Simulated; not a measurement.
# HfH2: the cost of one run

Method: DFT PBE, scalar-relativistic, plane waves, PAW.

## (1) The structure to begin with

The structure is tetragonal, space group I4/mmm (No. 139). Conventional cell: a = 3.491 Å, b = 3.491 Å, c = 4.308 Å, α = 90.00°, β = 90.00°, γ = 90.00°. Around Hf (site symmetry 4/mmm) lie 8 H at 2.05 Å. H (site symmetry -4m2) is surrounded by 4 Hf at 2.05 Å.

Structure file:

```cif
data_structure
_symmetry_space_group_name_H-M 'I4/mmm'
_symmetry_Int_Tables_number 139
_cell_length_a 3.4912
_cell_length_b 3.4912
_cell_length_c 4.3084
_cell_angle_alpha 90.000
_cell_angle_beta 90.000
_cell_angle_gamma 90.000
_cell_volume 52.51
loop_
_atom_site_label
_atom_site_type_symbol
_atom_site_symmetry_multiplicity
_atom_site_Wyckoff_symbol
_atom_site_fract_x
_atom_site_fract_y
_atom_site_fract_z
_atom_site_occupancy
Hf1 Hf 2 a 0.00000 0.00000 0.00000 1
H1 H 4 d 0.00000 0.50000 0.25000 1
```

This cell was relaxed beforehand with the same method: volume 8.75 Å³/atom, gap on the mesh none (metal).

## (2) Tight relaxation for the response runs, with the smearing for a metal

The response runs start from a cell at rest, found with their own mesh and filling of the bands.

File input.yaml:

```yaml
crystal:
  lattice:
    - [-1.7456058154, 1.7456058154, 2.1542174254]
    - [1.7456058154, -1.7456058154, 2.1542174254]
    - [1.7456058154, 1.7456058154, -2.1542174254]
  atoms:
    - { symbol: Hf, position: [0.0, 0.0, 0.0] }
    - { symbol: H, position: [0.75, 0.25, 0.5] }
    - { symbol: H, position: [0.25, 0.75, 0.5] }
basis:
  ecutwfc: 420
kpoints:
  mp_grid: { grid: [16, 16, 16] }
hamiltonian:
  xc: pbe
scf:
  occupations: { method: fermi_dirac, width: 0.15 }
output:
  forces: true
  stress: true
  eigenvalues: true
relax:
  adjacent_minimum: "off"
  f_tol: 0.001
  max_steps: 60
  cell: { stress_tol: 0.01 }
```

On the command line:

```
$ dft run input.yaml --threads 1 --pin off --max-ram 2560MiB --backend cpu --events-out ev --progress --plain --runs-dir out
```

**Question.** How long does this run take on 1 thread of AMD EPYC 9R45 (Zen 5), shared host, and how much memory does it need?

About 20 s, with a peak of 0.5 GiB.
